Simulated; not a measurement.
# TiSe: a trial structure relaxed

Where does TiSe go from the start given, structure reported for this formula (P6_3/mmc, No. 194)?

Computed with an electronic-structure code (DFT PBE, scalar-relativistic, plane waves, PAW, unless a step's input says otherwise).

1 further run of the same task is left out (it didn't finish).

## (1) Starting point

It takes space group P6_3/mmc (No. 194, hexagonal). The conventional cell has a = 3.559 Å, b = 3.559 Å, c = 6.220 Å, α = 90.00°, β = 90.00°, γ = 120.00°. Ti (site symmetry -3m) has 6 Se at 2.58 Å as nearest neighbours. Around Se (site symmetry -6m2) lie 6 Ti at 2.58 Å.

As a file:

```xyz
4
Lattice="3.5590 0.0000 0.0000 -1.7795 3.0822 0.0000 0.0000 0.0000 6.2200" Properties=species:S:1:pos:R:3 pbc="T T T"
Ti    0.0000    0.0000    0.0000
Ti    0.0000    0.0000    3.1100
Se    0.0000    2.0548    1.5550
Se    1.7795    1.0274    4.6650
```

(A quick probe on a coarse mesh, which set the mesh and smearing, is not shown.)

## (3) Rough relaxation on the coarse mesh

Contents of input.yaml:

```yaml
crystal:
  lattice:
    - [3.5589980895, 0.0, 0.0]
    - [-1.7794990448, 3.0821827575, 0.0]
    - [0.0, 0.0, 6.22]
  atoms:
    - { symbol: Ti, position: [0.0, 0.0, 0.0], spin: 0.18 }
    - { symbol: Ti, position: [0.0, 0.0, 0.5], spin: 0.18 }
    - { symbol: Se, position: [0.3333333333, 0.6666666667, 0.25] }
    - { symbol: Se, position: [0.6666666667, 0.3333333333, 0.75] }
basis:
  ecutwfc: 420
kpoints:
  mp_grid: { grid: [6, 6, 4] }
hamiltonian:
  xc: pbe
scf:
  occupations: { method: gaussian, width: 0.1 }
  lower_state_search: "off"
output:
  forces: true
  stress: true
  eigenvalues: true
  populations: true
magnetization:
  spin_polarized: true
relax:
  adjacent_minimum: "off"
  f_tol: 0.04
  max_steps: 70
  cell: { stress_tol: 0.4 }
```

On the command line:

```
$ dft run input.yaml --threads 1 --pin off --max-ram 2560MiB --backend cpu --events-out ev --progress --plain --runs-dir out
```

Further runs follow: the relaxation.

Before running it: what results should come out?

The runs gave:

Formation energies count from the elements, computed with the same settings in runs not shown here.

```
                          quantity                                                                       value
                              cell  a = 3.417 Å, b = 3.417 Å, c = 6.820 Å, α = 90.00°, β = 90.00°, γ = 120.00°
                       space group                                                          P6_3/mmc (No. 194)
                            volume                                                               17.24 Å³/atom
                   gap on the mesh                                                                none (metal)
formation energy from the elements                                                              -1.095 eV/atom
```

The space group stayed P6_3/mmc, and from the first guess the volume went from 17.06 to 17.24 Å³/atom. With -1.10 eV/atom it lies under the elements, which doesn't yet make it stable against other compounds of them.

Wall time of the runs with 4 atoms in the input, where recorded: PBE single point, 19 s; PBE cell relaxation (2 runs), 66 s to 2.1 min each. They ran on one thread of Arm Neoverse N1. This isn't a like-for-like benchmark. The hosts were shared with other jobs. The program was a development build.
